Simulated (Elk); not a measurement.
Crystal: ZnS.

```xyz
2
Lattice="0.0000 2.7020 2.7020 2.7020 0.0000 2.7020 2.7020 2.7020 0.0000" Properties=species:S:1:pos:R:3 pbc="T T T"
Zn    4.0530    4.0530    4.0530
S     0.0000    0.0000    0.0000
```

Base run:

```yaml
Program: Elk 11.2.3 (patched build)
Functional: LDA
Potentials_or_basis: APW+lo
rgkmax: 8
k_mesh: 9 × 9 × 9
Occupations: fermi-dirac, width 0.05 eV
Spin: no spin polarisation
```

Its results: band gap on the k mesh 1.86 eV, direct.

After a change of settings the same cell gave: band gap on the k mesh 3.75 eV, direct. Which change was it?
A. functional from LDA to PBE; tasks from [0, 21] to [0]
B. functional from LDA to PBEsol
C. functional from LDA to TB-mBJ

C.

Caveats: this is a model potential without an energy functional, so only levels have meaning (some runs).

Not every run made on this cell is shown here.

Timing: 4 timed runs behind this (inputs of 2 atoms) needed 16 s to 3 min of wall time each, on 4 threads of Arm Neoverse V2 or Intel Xeon at 2.5 GHz (Skylake/Cascade Lake). The hosts were shared with other jobs, which can slow a run.
